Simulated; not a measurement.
Ga2Se3: random displacements

Level of theory: DFT PBE, scalar-relativistic, plane waves, PAW. Cutoff 420 eV, Γ-centred 6×6×4 k-points, Gaussian smearing of 0.05 eV. No spin polarisation. Energies are free energies at this smearing, counted from the undisturbed cell; pressure is positive in compression.

The undisturbed cell (relaxed at this level; it needn't be the usual structure):

```
Ga Se
1.0
     3.40296   -5.99107   -0.01139
     3.40296    5.99107   -0.01139
    -2.13834    0.00000    6.42082
Ga Se
4 6
Direct
  0.21767 0.71903 0.99478
  0.71903 0.21767 0.49478
  0.58628 0.41549 0.99885
  0.41549 0.58628 0.49885
  0.61384 0.09841 0.10774
  0.09841 0.61384 0.60774
  0.25966 0.41497 0.11329
  0.41497 0.25966 0.61329
  0.95351 0.78073 0.13774
  0.78073 0.95351 0.63774
```

The atoms are displaced (Å, in the unstrained cell):

| atom | ux | uy | uz |
| --- | --- | --- | --- |
| Ga1 | 0.107 | 0.476 | -0.270 |
| Ga2 | 0.461 | -0.084 | -0.035 |
| Ga3 | 0.384 | 0.137 | 0.247 |
| Ga4 | -0.316 | -0.289 | -0.025 |
| Se5 | -0.259 | -0.195 | -0.058 |
| Se6 | -0.108 | 0.259 | -0.040 |
| Se7 | -0.335 | -0.108 | 0.126 |
| Se8 | 0.219 | -0.026 | 0.082 |
| Se9 | -0.046 | 0.039 | 0.235 |
| Se10 | -0.108 | -0.209 | -0.262 |

Strain (Voigt, engineering shear): (0.0601, -0.0298, 0.0169, -0.1527, 0.0197, 0.0319).

Task: What are the energy change, the stress and the forces?

Result: ΔE = 489.3 meV/atom; stress (xx, yy, zz, yz, xz, xy; compression positive) (4.22, 1.99, 3.58, 1.69, 0.12, -0.45) GPa; gap on the mesh 0.08 eV.
```
atom Fx (eV/Å) Fy Fz
 Ga1       1.26  -1.27   1.14
 Ga2      -5.86  -1.36  -1.54
 Ga3      -5.39   0.86  -2.20
 Ga4       2.66   2.78  -1.41
 Se5       0.81   0.30  -0.40
 Se6       4.30  -0.05  -0.11
 Se7       1.29  -0.62  -0.35
 Se8      -1.41  -2.47   2.20
 Se9       2.43   0.72   2.90
Se10      -0.10   1.12  -0.22
```

Cost: 1 run of about 3.3 core-minutes, on Intel Xeon Processor @ 2.70GHz (shared hosts).